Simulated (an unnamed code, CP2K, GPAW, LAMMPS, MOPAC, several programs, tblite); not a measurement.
# What cheap methods get right for ZnCdSe2

ZnCdSe2 is computed with 11 methods, from the cheapest up to r2SCAN.

Method: no spin polarisation, static lattice; gaps from single points on the cell relaxed beforehand with r²SCAN, in LAMMPS, MOPAC, tblite, CP2K, GPAW, the unnamed code (versions at each run).

1 further run of the same task is left out (set aside as unsound or not needed).

## Step 1: The starting structure

It takes space group R3m (No. 160, trigonal). The conventional cell has a = 4.159 Å, b = 4.159 Å, c = 20.590 Å, α = 90.00°, β = 90.00°, γ = 120.00°. Zn (site symmetry 3m) is surrounded by 4 Se at 2.44 to 2.51 Å. Around Cd (site symmetry 3m) lie 4 Se at 2.61 to 2.64 Å. Around Se (site symmetry 3m) lie 3 Zn at 2.51 Å and 1 Cd at 2.64 Å. Se (site symmetry 3m) has 1 Zn at 2.44 Å and 3 Cd at 2.61 Å as nearest neighbours.

As a file:

```
CELL_PARAMETERS angstrom
2.07944 1.20056 6.86317
-2.07944 1.20056 6.86317
0.00000 -2.40113 6.86317
ATOMIC_POSITIONS crystal
Zn 0.49959 0.49959 0.49959
Cd 0.00183 0.00183 0.00183
Se 0.13025 0.13025 0.13025
Se 0.61833 0.61833 0.61833
```

The structure type (database structure) is imposed and need not be the compound's stable one.

**Question.** The methods are CdTeZnSeHgS0.sw, PM6, PM7, GFN1-xTB (tblite), GFN2-xTB (tblite), PBE/DZVP, PBE/single-zeta, PBE/SZV, coarse PBE, PBE, r2SCAN. What gap does r2SCAN give on this cell, and which other methods (full PBE left aside) come nearest to r2SCAN and farthest in gap, volume and bulk modulus?

```
                                               quantity                                                 value
                                                 r2SCAN                 gap 1.20 eV, 25.70 Å³/atom, B₀ 58 GPa
         gap: nearest and farthest of the other methods      PBE/SZV (-0.13 eV), GFN2-xTB (tblite) (+1.67 eV)
      volume: nearest and farthest of the other methods  CdTeZnSeHgS0.sw (-2.4 %), GFN2-xTB (tblite) (+9.2 %)
bulk modulus: nearest and farthest of the other methods                   CdTeZnSeHgS0.sw (+6 %), PM7 (+52 %)
```

For the gap, of the 8 methods compared (full PBE left aside), PBE/SZV comes nearest to r2SCAN and GFN2-xTB (tblite) is farthest. For the volume, of the 6 methods compared (full PBE left aside), CdTeZnSeHgS0.sw comes nearest to r2SCAN and GFN2-xTB (tblite) is farthest. Among the 6 methods compared for the bulk modulus (full PBE left aside), CdTeZnSeHgS0.sw is nearest to r2SCAN and PM7 farthest. Classical potentials are fitted to lattice constants of common crystals, so a close volume there is built in, not predicted. A minimal basis or a coarse cutoff and mesh shifts results by its own error, so closeness to r2SCAN can be chance. Cluster runs see only the k-points that fold onto the zone centre, so their gaps can miss the band edges. No volume is given for PM6, PBE/single-zeta, coarse PBE, which can hide a larger miss. CPU times: 77 s (r2SCAN). GFN1-xTB (tblite) disagrees with r2SCAN even on whether there is a gap. r2SCAN is a yardstick, not the truth: it usually gives gaps below the measured ones.

Hardware used for the timed runs behind this: 1 to 2 threads of Arm Neoverse V1. The hosts were shared with other jobs. The unnamed code was a development build.
